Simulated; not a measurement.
## Relaxing Rb5Hg19

Level of theory: DFT PBE, scalar-relativistic, plane waves, PAW.

The start is a database structure of Rb5Hg19, space group I4/m (No. 87).

The final relaxation ran on this input, with the default PAW datasets:

```yaml
crystal:
  lattice:
    - [-6.1266435379, 6.1266435379, 5.4835108793]
    - [6.1266435379, -6.1266435379, 5.4835108793]
    - [6.1266435379, 6.1266435379, -5.4835108793]
  atoms:
    - { symbol: Rb, position: [0.5, 0.5, 0.0] }
    - { symbol: Rb, position: [0.8798702844, 0.6768005808, 0.5566708652] }
    - { symbol: Rb, position: [0.3231994192, 0.8798702844, 0.2030697036] }
    - { symbol: Rb, position: [0.6768005808, 0.1201297156, 0.7969302964] }
    - { symbol: Rb, position: [0.1201297156, 0.3231994192, 0.4433291348] }
    - { symbol: Hg, position: [0.3442782145, 0.7524953744, 0.8167526977] }
    - { symbol: Hg, position: [0.9357426766, 0.5275255167, 0.1832473023] }
    - { symbol: Hg, position: [0.5275255167, 0.3442782145, 0.5917828401] }
    - { symbol: Hg, position: [0.75, 0.25, 0.5] }
    - { symbol: Hg, position: [0.25, 0.75, 0.5] }
    - { symbol: Hg, position: [0.9583033358, 0.8664652279, 0.2532600523] }
    - { symbol: Hg, position: [0.7050432835, 0.9583033358, 0.0918381079] }
    - { symbol: Hg, position: [0.8664652279, 0.6132051756, 0.9081618921] }
    - { symbol: Hg, position: [0.6132051756, 0.7050432835, 0.7467399477] }
    - { symbol: Hg, position: [0.0416966642, 0.1335347721, 0.7467399477] }
    - { symbol: Hg, position: [0.2949567165, 0.0416966642, 0.9081618921] }
    - { symbol: Hg, position: [0.1335347721, 0.3867948244, 0.0918381079] }
    - { symbol: Hg, position: [0.3867948244, 0.2949567165, 0.2532600523] }
    - { symbol: Hg, position: [0.0, 0.0, 0.0] }
    - { symbol: Hg, position: [0.7524953744, 0.9357426766, 0.4082171599] }
    - { symbol: Hg, position: [0.4724744833, 0.6557217855, 0.4082171599] }
    - { symbol: Hg, position: [0.0642573234, 0.4724744833, 0.8167526977] }
    - { symbol: Hg, position: [0.6557217855, 0.2475046256, 0.1832473023] }
    - { symbol: Hg, position: [0.2475046256, 0.0642573234, 0.5917828401] }
basis:
  ecutwfc: 420
kpoints:
  mp_grid: { grid: [6, 6, 6] }
hamiltonian:
  xc: pbe
scf:
  occupations: { method: gaussian, width: 0.1 }
output:
  forces: true
  stress: true
  eigenvalues: true
relax:
  adjacent_minimum: "off"
  f_tol: 0.01
  max_steps: 80
  cell: { stress_tol: 0.05 }
```

Launched as:

```bash
dft run input.yaml --threads 8 --pin off --max-ram 20480MiB --backend cpu --events-out ev --progress --plain --runs-dir out
```

Time: 2.3 min on 8 threads of Intel(R) Xeon(R) Platinum 8488C (Sapphire Rapids), with other jobs on the host, peak memory 9 GiB.

End of the output:

```
SCF converged after 4 iterations
Free energy (F): -278797.722192 eV
Harris-Foulkes:  -278797.722192 eV  (|F-HF|=2.91e-10)
Internal energy: -278797.680954 eV  (E = F + TS)
E sigma→0 (E₀):  -278797.701573 eV
Entropy (-TS):   -0.041238 eV (-1.718 meV/atom)
Fermi energy:    9.110396 eV
--- Per-component energies (eV) ---
  E_band       = -9821.143858
  E_kinetic    = 12448.002836
  E_local      = -68255.995815  (includes V_loc(G=0)·N_el)
  E_nonlocal   = 2235.254935
  E_hartree    = 29014.427565
  E_xc         = -4843.445619
  E_vxc        = -5669.116427  (∫ρ·V_xc dr)
  E_paw        = -202046.283439  (= ΣΔE_a)
  E_vpaw       = -8608.162162  (= ΣTr[D̂ρ^β])
  E_aug_tail   = 0.017593  (compensation charges beyond the density's cutoff)
  E_ewald      = -47349.659011
  E_smearing   = -0.041238  (= −TS)
  E_closure    = 0.000000  (closes the sum)
  Σ components = -278797.722192   (vs F -278797.722192, Δ=0.00e0)
--- Forces (eV/Å), atoms counted from 1 ---
  atom   1  Rb     0.00000000     0.00000000     0.00000000
  atom   2  Rb    -0.00053008    -0.00035717     0.00000000
  atom   3  Rb    -0.00035717     0.00053008     0.00000000
  atom   4  Rb     0.00035717    -0.00053008     0.00000000
  atom   5  Rb     0.00053008     0.00035717     0.00000000
  atom   6  Hg     0.00063235    -0.00112613     0.00162681
  atom   7  Hg    -0.00063235     0.00112613     0.00162681
  atom   8  Hg    -0.00112613    -0.00063235     0.00162681
  atom   9  Hg     0.00000000     0.00000000     0.00000000
  atom  10  Hg     0.00000000     0.00000000     0.00000000
  atom  11  Hg    -0.00027456     0.00054624     0.00062570
  atom  12  Hg     0.00054624     0.00027456     0.00062570
  atom  13  Hg    -0.00054624    -0.00027456     0.00062570
  atom  14  Hg     0.00027456    -0.00054624     0.00062570
  atom  15  Hg     0.00027456    -0.00054624    -0.00062570
  atom  16  Hg    -0.00054624    -0.00027456    -0.00062570
  atom  17  Hg     0.00054624     0.00027456    -0.00062570
  atom  18  Hg    -0.00027456     0.00054624    -0.00062570
  atom  19  Hg     0.00000000     0.00000000     0.00000000
  atom  20  Hg     0.00112613     0.00063235     0.00162681
  atom  21  Hg     0.00112613     0.00063235    -0.00162681
  atom  22  Hg     0.00063235    -0.00112613    -0.00162681
  atom  23  Hg    -0.00063235     0.00112613    -0.00162681
  atom  24  Hg    -0.00112613    -0.00063235    -0.00162681
  max |Σ_I F_I| component: 9.54e-18 eV/Å
--- Stress (GPa, compression-positive) ---
       -0.019191       0.000000       0.000000
        0.000000      -0.019191       0.000000
        0.000000       0.000000      -0.016723
  P = ⅓ Tr σ = -0.0184 GPa (-0.184 kbar)
--- Relaxed structure (1 steps of the walk, 1 accepted, 1 SCFs on fresh bases) ---
  F+E_penalty+E_count = -278797.72219246 eV   max|allowed force component| = 1.627e-3 eV/Å   (the final SCF, on the basis selected at the relaxed cell)
  cell:  # Å, volume = 823.3110 Å³
    - [-6.126644, 6.126644, 5.483511]
    - [6.126644, -6.126644, 5.483511]
    - [6.126644, 6.126644, -5.483511]
  atoms:
    - { symbol: Rb, position: [0.500000, 0.500000, 0.0] }
    - { symbol: Rb, position: [0.879870, 0.676801, 0.556671] }
    - { symbol: Rb, position: [0.323199, 0.879870, 0.203070] }
    - { symbol: Rb, position: [0.676801, 0.120130, 0.796930] }
    - { symbol: Rb, position: [0.120130, 0.323199, 0.443329] }
    - { symbol: Hg, position: [0.344278, 0.752495, 0.816753] }
    - { symbol: Hg, position: [0.935743, 0.527526, 0.183247] }
    - { symbol: Hg, position: [0.527526, 0.344278, 0.591783] }
    - { symbol: Hg, position: [0.75, 0.250000, 0.5] }
    - { symbol: Hg, position: [0.250000, 0.75, 0.5] }
    - { symbol: Hg, position: [0.958303, 0.866465, 0.253260] }
    - { symbol: Hg, position: [0.705043, 0.958303, 0.091838] }
    - { symbol: Hg, position: [0.866465, 0.613205, 0.908162] }
    - { symbol: Hg, position: [0.613205, 0.705043, 0.746740] }
    - { symbol: Hg, position: [0.041697, 0.133535, 0.746740] }
    - { symbol: Hg, position: [0.294957, 0.041697, 0.908162] }
    - { symbol: Hg, position: [0.133535, 0.386795, 0.091838] }
    - { symbol: Hg, position: [0.386795, 0.294957, 0.253260] }
    - { symbol: Hg, position: [0.0, 0.0, 0.0] }
    - { symbol: Hg, position: [0.752495, 0.935743, 0.408217] }
    - { symbol: Hg, position: [0.472474, 0.655722, 0.408217] }
    - { symbol: Hg, position: [0.064257, 0.472474, 0.816753] }
    - { symbol: Hg, position: [0.655722, 0.247505, 0.183247] }
    - { symbol: Hg, position: [0.247505, 0.064257, 0.591783] }
```

Total energies depend on the potentials used, so only differences within one code and one set of settings carry meaning.

The result has space group I4/m (No. 87). Rb on Wyckoff site b (1 atom of the primitive cell) is coordinated by 8 Hg at 3.91 Å and 8 Hg at 4.17 Å; Rb on Wyckoff site h (4 atoms of the primitive cell) has 17 Hg at 3.79–4.33 Å; around Hg on Wyckoff site i (8 atoms of the primitive cell) lie 5 Hg at 3.07–3.23 Å; Hg on Wyckoff site d (2 atoms of the primitive cell) is coordinated by 4 Hg at 3.10 Å.

Against the elements it lies at -0.23 eV/atom. The zero of energy is the elements' standard structures at the same level; no fitted shifts are applied.

For metals, differences of a few meV/atom aren't resolved. Spin–orbit coupling is left out.

A structure relaxed within its symmetry needn't be a true minimum.